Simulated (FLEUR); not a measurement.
# CuO (Cccm) in FLEUR: notebook

One crystal, CuO, is run at these levels: PBEsol; tasks: band structure, equation of state.

Program: FLEUR MaX-R8.1 (later development tree). These are calculated values, not measurements. Logs are shortened: lines on timing, memory, paths and dates and some standing lists are left out, and cuts for length are marked.

**1. The structure**

The structure is orthorhombic, space group Cccm (No. 66). Conventional cell: a = 3.982 Å, b = 4.307 Å, c = 5.156 Å, α = 90.00°, β = 90.00°, γ = 90.00°. Cu (site symmetry 2/m) is surrounded by 4 O at 1.95 Å. O (site symmetry 222) has 4 Cu at 1.95 Å as nearest neighbours.

Measurements of this composition are mostly on another form, of space group No. 15.

**2. Band structure, PBEsol**

Input file inp.xml:

```xml
<?xml version="1.0" encoding="UTF-8" standalone="no"?>
<fleurInput fleurInputVersion="0.39">
   <comment>
      CuO                                                                                                 
   </comment>
   <calculationSetup>
      <cutoffs Kmax="5.05" Gmax="15.7" GmaxXC="15.7" numbands="0"/>
      <scfLoop itmax="60" minDistance="0.00001" maxIterBroyd="15" imix="Anderson" alpha="0.05" precondParam="0.0" spinf="2.0" sdNocoIR="T"/>
      <coreElectrons ctail="T" frcor="F" kcrel="0" coretail_lmax="0"/>
      <xcFunctional name="PBEs" relativisticCorrections="F"/>
      <magnetism jspins="1"/>
      <soc l_soc="F" theta="0.0" phi="0.0" spav="F"/>
      <expertModes spex="0" secvar="F"/>
      <geometryOptimization l_f="F" forcealpha="1.0" forcemix="BFGS" epsdisp="0.00001" epsforce="0.00001"/>
      <ldaU l_linMix="F" mixParam="0.05" spinf="1.0"/>
   </calculationSetup>
   <cell>
      <bzIntegration valenceElectrons="50.0" mode="hist" fermiSmearingEnergy="0.00183747">
         <kPointListSelection listName="default-1"/>
         <!-- k-points included here -->
         <xi:include xmlns:xi="http://www.w3.org/2001/XInclude" href="kpts.xml"> </xi:include>
      </bzIntegration>
      <!-- symmetry operations included here -->
      <xi:include xmlns:xi="http://www.w3.org/2001/XInclude" href="sym.xml"> </xi:include>
      <bulkLattice scale="1.0">
[... 31 lines left out ...]
         </electronConfig>
         <energyParameters s="2" p="2" d="3" f="4"/>
         <lo type="SCLO" l="0" n="2" eDeriv="2"/>
         <lo type="SCLO" l="1" n="2" eDeriv="2"/>
         <lo type="SCLO" l="2" n="3" eDeriv="2"/>
      </species>
   </atomSpecies>
   <atomGroups>
      <atomGroup species="Copper (Cu)">
         <relPos label="                   1">1.000/2.000 .0000000000 .0000000000</relPos>
         <relPos label="                   2">.0000000000 1.000/2.000 1.000/2.000</relPos>
         <force calculate="T" relaxXYZ="TTT"/>
      </atomGroup>
      <atomGroup species="Oxygen (O)">
         <relPos label="                   3">1.000/2.000 1.000/2.000 1.000/4.000</relPos>
         <relPos label="                   4">1.000/2.000 1.000/2.000 -1.000/4.000</relPos>
         <force calculate="T" relaxXYZ="TTT"/>
      </atomGroup>
   </atomGroups>
   <output dos="F" band="F" slice="F">
      <checks vchk="F" cdinf="F"/>
      <bandDOS minEnergy="-.5*Htr" maxEnergy="0.5*Htr" sigma="0.015" storeEVData="T"/>
      <vacuumDOS vacdos="F" integ="F" star="F" nstars="0" locx1="0.0" locy1="0.0" locx2="0.0" locy2="0.0" nstm="0" tworkf="0.0"/>
      <unfoldingBand unfoldBand="F" supercellX="1" supercellY="1" supercellZ="1"/>
      <plotting iplot="0" polar="F">
         <plot TwoD="T" vec1="  1.0  0.0  0.0" vec2="  0.0  1.0  0.0" vec3="  0.0  0.0  1.0" zero="  0.0  0.0  0.0" file="plot"/>
      </plotting>
      <chargeDensitySlicing numkpt="0" minEigenval="0.0" maxEigenval="0.0" nnne="0" pallst="F"/>
      <specialOutput eonly="F"/>
      <moessbauerParams electricFieldGradient="T" isomerShift="T" coreHyperfine="T" valenceHyperfine="T"/>
      <magneticCircularDichroism mcd="F" energyLo="-10.0" energyUp="0.0"/>
   </output>
  <!-- We include the file relax.xml here to enable relaxations (see documentation) -->
  <xi:include xmlns:xi="http://www.w3.org/2001/XInclude" href="relax.xml"> <xi:fallback/> </xi:include>
</fleurInput>
```

Input file crystal.txt:

```
CuO
&input cartesian=F /
1.9909680000  -2.1535500000  0.0000000000
1.9909680000  2.1535500000  0.0000000000
0.0000000000  0.0000000000  5.1559280000
1.8897261246
1.0 1.0 1.0

4
29 0.5000000000  0.0000000000  0.0000000000
29 0.0000000000  0.5000000000  0.5000000000
8 0.5000000000  0.5000000000  0.2500000000
8 0.5000000000  0.5000000000  0.7500000000

&kpt div1=9 div2=9 div3=5 gamma=T /
```

Input file inp.xml (bands):

```
<?xml version="1.0" encoding="UTF-8" standalone="no"?>
<fleurInput fleurInputVersion="0.39">
   <comment>
      CuO                                                                                                 
   </comment>
   <calculationSetup>
      <cutoffs Kmax="5.05" Gmax="15.7" GmaxXC="15.7" numbands="0"/>
      <scfLoop itmax="60" minDistance="0.00001" maxIterBroyd="15" imix="Anderson" alpha="0.05" precondParam="0.0" spinf="2.0" sdNocoIR="T"/>
      <coreElectrons ctail="T" frcor="F" kcrel="0" coretail_lmax="0"/>
      <xcFunctional name="PBEs" relativisticCorrections="F"/>
      <magnetism jspins="1"/>
      <soc l_soc="F" theta="0.0" phi="0.0" spav="F"/>
      <expertModes spex="0" secvar="F"/>
      <geometryOptimization l_f="F" forcealpha="1.0" forcemix="BFGS" epsdisp="0.00001" epsforce="0.00001"/>
      <ldaU l_linMix="F" mixParam="0.05" spinf="1.0"/>
   </calculationSetup>
   <cell>
      <bzIntegration valenceElectrons="50.0" mode="hist" fermiSmearingEnergy="0.00183747">
         <kPointListSelection listName="path-1"/>
         <!-- k-points included here -->
         <xi:include xmlns:xi="http://www.w3.org/2001/XInclude" href="kpts.xml"> </xi:include>
      </bzIntegration>
      <!-- symmetry operations included here -->
      <xi:include xmlns:xi="http://www.w3.org/2001/XInclude" href="sym.xml"> </xi:include>
      <bulkLattice scale="1.0">
         <bravaisMatrix>
[... 31 lines left out ...]
         <energyParameters s="2" p="2" d="3" f="4"/>
         <lo type="SCLO" l="0" n="2" eDeriv="2"/>
         <lo type="SCLO" l="1" n="2" eDeriv="2"/>
         <lo type="SCLO" l="2" n="3" eDeriv="2"/>
      </species>
   </atomSpecies>
   <atomGroups>
      <atomGroup species="Copper (Cu)">
         <relPos label="                   1">1.000/2.000 .0000000000 .0000000000</relPos>
         <relPos label="                   2">.0000000000 1.000/2.000 1.000/2.000</relPos>
         <force calculate="T" relaxXYZ="TTT"/>
      </atomGroup>
      <atomGroup species="Oxygen (O)">
         <relPos label="                   3">1.000/2.000 1.000/2.000 1.000/4.000</relPos>
         <relPos label="                   4">1.000/2.000 1.000/2.000 -1.000/4.000</relPos>
         <force calculate="T" relaxXYZ="TTT"/>
      </atomGroup>
   </atomGroups>
   <output dos="F" band="T" slice="F">
      <checks vchk="F" cdinf="F"/>
      <bandDOS minEnergy="-.5*Htr" maxEnergy="0.5*Htr" sigma="0.015" storeEVData="T"/>
      <vacuumDOS vacdos="F" integ="F" star="F" nstars="0" locx1="0.0" locy1="0.0" locx2="0.0" locy2="0.0" nstm="0" tworkf="0.0"/>
      <unfoldingBand unfoldBand="F" supercellX="1" supercellY="1" supercellZ="1"/>
      <plotting iplot="0" polar="F">
         <plot TwoD="T" vec1="  1.0  0.0  0.0" vec2="  0.0  1.0  0.0" vec3="  0.0  0.0  1.0" zero="  0.0  0.0  0.0" file="plot"/>
      </plotting>
      <chargeDensitySlicing numkpt="0" minEigenval="0.0" maxEigenval="0.0" nnne="0" pallst="F"/>
      <specialOutput eonly="F"/>
      <moessbauerParams electricFieldGradient="T" isomerShift="T" coreHyperfine="T" valenceHyperfine="T"/>
      <magneticCircularDichroism mcd="F" energyLo="-10.0" energyUp="0.0"/>
   </output>
  <!-- We include the file relax.xml here to enable relaxations (see documentation) -->
  <xi:include xmlns:xi="http://www.w3.org/2001/XInclude" href="relax.xml"> <xi:fallback/> </xi:include>
</fleurInput>
```

Potentials or basis: all-electron, FLAPW.

On the command line:

```sh
$ inpgen -f crystal.txt -profile fastHighL
$ # inp.xml edited to the form shown
$ fleur_MPI
$ fleur_MPI   # second run, on inp.xml (bands)
```

What it wrote:

```text
Welcome to FLEUR        (www.flapw.de)
      MaX-Release 8.1          (www.max-centre.eu)

 ========== k-point set info ==========
 Selected k-point list: default-1
 k-point list type: mesh
 9 x 9 x 5
 Number of k points: 75

 ------------Calculation Setup---------------------------
 Number of MPI-tasks      :            1
 Number of PE/node        :            1
 Number of OMP-threads    :            1
 Most efficient MPI parallelization for:
           1           3           5          15          25          75
 Additional eigenvalue parallelization possible
 Number of basis functions:          806
 Approximate size of matrices (H+S) per k-point:         0.010 GB
 --------------------------------------------------------
 Iteration:     1   Distance:      47.82810007 me/bohr^3
 Iteration:     2   Distance:      35.95749041 me/bohr^3
 Iteration:     3   Distance:      14.97550544 me/bohr^3
 Iteration:     4   Distance:      11.82316034 me/bohr^3
 Iteration:     5   Distance:       6.00016224 me/bohr^3
 Iteration:     6   Distance:       1.90839760 me/bohr^3
 Iteration:     7   Distance:       0.99632279 me/bohr^3
 Iteration:     8   Distance:       0.92314730 me/bohr^3
 Iteration:     9   Distance:       0.09088894 me/bohr^3
 Iteration:    10   Distance:       0.01721485 me/bohr^3
 Iteration:    11   Distance:       0.00651103 me/bohr^3
 Iteration:    12   Distance:       0.00194473 me/bohr^3
 Iteration:    13   Distance:       0.00113353 me/bohr^3
 Iteration:    14   Distance:       0.00016332 me/bohr^3
 Iteration:    15   Distance:       0.00008170 me/bohr^3
 Iteration:    16   Distance:       0.00006457 me/bohr^3
 Iteration:    17   Distance:       0.00003970 me/bohr^3
 Iteration:    18   Distance:       0.00000437 me/bohr^3

 ********************************************************************
 Run finished successfully
 Stop message:
   all done
 ********************************************************************
```

Run time: 4.3 min. Hardware: 1 thread of Arm Neoverse V2, shared host; peak memory 0.09 GiB.

What came out:

* Free energy: -94079.5267 eV
* Band gap along the path: none (metal or under the smearing width)
* Valence electrons inside the program's atomic spheres: Cu 17.15; O 4.71 (radii Cu 1.94, O 1.48 bohr)

Levels at the corners of the path, in eV from the Fermi level:
```csv
point,band 22,band 23,band 24,band 25,band 26,band 27,band 28,band 29
Γ,-2.32,-2.25,-1.86,0.61,0.79,1.35,5.96,7.24
X,-2.28,-1.55,-1.21,-1.19,1.14,2.22,6.92,9.07
S,-1.84,-1.52,-1.48,0.24,0.48,3.57,5.86,6.28
R,-2.29,-1.96,-1.77,-0.13,0.70,4.23,5.84,8.01
A,-1.89,-1.39,-1.39,-0.47,-0.47,3.99,3.99,10.01
Z,-2.24,-1.51,-1.51,0.13,0.13,3.42,3.42,11.50
Γ,-2.32,-2.25,-1.86,0.61,0.79,1.35,5.96,7.24
Y,-2.28,-1.58,-1.17,-1.12,1.16,2.06,7.14,9.04
X1,-2.28,-1.55,-1.21,-1.19,1.14,2.22,6.92,9.07
A1,-1.89,-1.39,-1.39,-0.47,-0.47,3.99,3.99,10.01
T,-1.87,-1.37,-1.37,-0.49,-0.49,3.94,3.94,9.99
Y,-2.28,-1.58,-1.17,-1.12,1.16,2.06,7.14,9.04
Z,-2.24,-1.51,-1.51,0.13,0.13,3.42,3.42,11.50
T,-1.87,-1.37,-1.37,-0.49,-0.49,3.94,3.94,9.99
```

Core levels (eV from the Fermi level):
```tsv
atom	levels
1 Cu	1s1/2 -8838.7, 2s1/2 -1059.3, 2p1/2 -928.0, 2p3/2 -907.6
2 Cu	1s1/2 -8838.7, 2s1/2 -1059.3, 2p1/2 -928.0, 2p3/2 -907.6
3 O	1s1/2 -504.9
4 O	1s1/2 -504.9
```

Caveat: the run has no spin polarisation; semilocal functionals often make such compounds metallic where correlation or magnetic order opens a gap, which also shifts bond lengths.

**3. Equation of state, PBEsol, 10.39 Å³/atom (volume scaled by 0.94)**

Changes to inp.xml since step 2:

```diff
@@ -6,3 +6,3 @@
    <calculationSetup>
-      <cutoffs Kmax="5.05" Gmax="15.7" GmaxXC="15.7" numbands="0"/>
+      <cutoffs Kmax="5.21" Gmax="16.2" GmaxXC="16.2" numbands="0"/>
       <scfLoop itmax="60" minDistance="0.00001" maxIterBroyd="15" imix="Anderson" alpha="0.05" precondParam="0.0" spinf="2.0" sdNocoIR="T"/>
@@ -24,3 +24,3 @@
       <xi:include xmlns:xi="http://www.w3.org/2001/XInclude" href="sym.xml"> </xi:include>
-      <bulkLattice scale="1.0">
+      <bulkLattice scale="0.9795861087">
          <bravaisMatrix>
@@ -34,3 +34,3 @@
       <species name="Copper (Cu)" element="Cu" atomicNumber="29">
-         <mtSphere radius="1.94" gridPoints="641" logIncrement="0.019"/>
+         <mtSphere radius="1.88" gridPoints="641" logIncrement="0.019"/>
          <atomicCutoffs lmax="8" lnonsphr="8"/>
@@ -49,3 +49,3 @@
       <species name="Oxygen (O)" element="O" atomicNumber="8">
-         <mtSphere radius="1.48" gridPoints="489" logIncrement="0.022"/>
+         <mtSphere radius="1.44" gridPoints="489" logIncrement="0.022"/>
          <atomicCutoffs lmax="8" lnonsphr="8"/>
```

Potentials or basis: all-electron, FLAPW.

On the command line:

```sh
$ inpgen -f crystal.txt -profile fastHighL
$ # inp.xml edited to the form shown
$ fleur_MPI
```

Run time: 4.4 min. Hardware: 1 thread of Arm Neoverse V2, shared host; peak memory 0.09 GiB.

It converged, with:

| Quantity | Value |
| --- | --- |
| Free energy | -94079.5447 eV |
| Band gap on the k mesh | none (metal or under the smearing width) |
| Valence electrons inside the program's atomic spheres | Cu 17.03; O 4.60 (radii Cu 1.88, O 1.44 bohr) |

Caveat: the run has no spin polarisation; semilocal functionals often make such compounds metallic where correlation or magnetic order opens a gap, which also shifts bond lengths.

**4. Equation of state, PBEsol, 10.61 Å³/atom (volume scaled by 0.96)**

Changes to inp.xml since step 3:

```diff
@@ -24,3 +24,3 @@
       <xi:include xmlns:xi="http://www.w3.org/2001/XInclude" href="sym.xml"> </xi:include>
-      <bulkLattice scale="0.9795861087">
+      <bulkLattice scale="0.9864848297">
          <bravaisMatrix>
```

On the command line:

```sh
$ inpgen -f crystal.txt -profile fastHighL
$ # inp.xml edited to the form shown
$ fleur_MPI
```

Run time: 4.5 min. Hardware: 1 thread of Arm Neoverse V2, shared host; peak memory 0.09 GiB.

Results (log left out):

* Free energy: -94079.5575 eV
* Band gap on the k mesh: none (metal or under the smearing width)
* Valence electrons inside the program's atomic spheres: Cu 17.02; O 4.59 (radii Cu 1.88, O 1.44 bohr)

Caveat: the run has no spin polarisation; semilocal functionals often make such compounds metallic where correlation or magnetic order opens a gap, which also shifts bond lengths.

**5. Equation of state, PBEsol, 11.05 Å³/atom**

Changes to inp.xml since step 4:

```diff
@@ -24,3 +24,3 @@
       <xi:include xmlns:xi="http://www.w3.org/2001/XInclude" href="sym.xml"> </xi:include>
-      <bulkLattice scale="0.9864848297">
+      <bulkLattice scale="1.0000000000">
          <bravaisMatrix>
```

On the command line:

```sh
$ inpgen -f crystal.txt -profile fastHighL
$ # inp.xml edited to the form shown
$ fleur_MPI
```

Wall time 5.2 min (1 thread of Arm Neoverse V2, shared host); peak memory 0.1 GiB.

Results (log left out):

| Item | Value |
| --- | --- |
| Free energy | -94079.5254 eV |
| Band gap on the k mesh | none (metal or under the smearing width) |
| Valence electrons inside the program's atomic spheres | Cu 17.00; O 4.57 (radii Cu 1.88, O 1.44 bohr) |

Caveat: the run has no spin polarisation; semilocal functionals often make such compounds metallic where correlation or magnetic order opens a gap, which also shifts bond lengths.

**6. Equation of state, PBEsol, 11.50 Å³/atom (volume scaled by 1.04)**

Changes to inp.xml since step 5:

```diff
@@ -24,3 +24,3 @@
       <xi:include xmlns:xi="http://www.w3.org/2001/XInclude" href="sym.xml"> </xi:include>
-      <bulkLattice scale="1.0000000000">
+      <bulkLattice scale="1.0131594038">
          <bravaisMatrix>
```

Potentials or basis: all-electron, FLAPW.

On the command line:

```sh
$ inpgen -f crystal.txt -profile fastHighL
$ # inp.xml edited to the form shown
$ fleur_MPI
```

It took 5.3 min on 1 thread of Arm Neoverse V2, shared host; peak memory 0.1 GiB.

The run converged. Its results:

* Free energy: -94079.4287 eV
* Band gap on the k mesh: none (metal or under the smearing width)
* Valence electrons inside the program's atomic spheres: Cu 16.98; O 4.55 (radii Cu 1.88, O 1.44 bohr)

Caveat: the run has no spin polarisation; semilocal functionals often make such compounds metallic where correlation or magnetic order opens a gap, which also shifts bond lengths.

**7. Equation of state, PBEsol, 11.72 Å³/atom (volume scaled by 1.06)**

Changes to inp.xml since step 6:

```diff
@@ -24,3 +24,3 @@
       <xi:include xmlns:xi="http://www.w3.org/2001/XInclude" href="sym.xml"> </xi:include>
-      <bulkLattice scale="1.0131594038">
+      <bulkLattice scale="1.0196128224">
          <bravaisMatrix>
```

On the command line:

```sh
$ inpgen -f crystal.txt -profile fastHighL
$ # inp.xml edited to the form shown
$ fleur_MPI
```

It took 5.8 min on 1 thread of Arm Neoverse V2, shared host; peak memory 0.1 GiB.

The run converged. Its results:

- Free energy: -94079.3605 eV
- Band gap on the k mesh: none (metal or under the smearing width)
- Valence electrons inside the program's atomic spheres: Cu 16.97; O 4.54 (radii Cu 1.88, O 1.44 bohr)

Caveat: the run has no spin polarisation; semilocal functionals often make such compounds metallic where correlation or magnetic order opens a gap, which also shifts bond lengths.

**8. Equation of state, PBEsol**

Potentials or basis: all-electron, FLAPW.

No new run: the results of the series are fitted here.

What came out:

- Equilibrium volume: 10.64 Å³/atom
- Bulk modulus at fixed shape and positions: 173 GPa
- Pressure derivative of the bulk modulus: 4.5 (rough: it moves with the points fitted)

Energy against volume, from the lowest point:
| volume (Å³/atom) | energy (meV/atom) |
| --- | --- |
| 10.390 | 3.22 |
| 10.611 | 0.00 |
| 11.053 | 8.03 |
| 11.496 | 32.21 |
| 11.717 | 49.25 |

Caveat: the cell was scaled at fixed shape and fractional positions, which overstates the stiffness of a crystal with free parameters, most of all of layers and chains; the run has no spin polarisation.
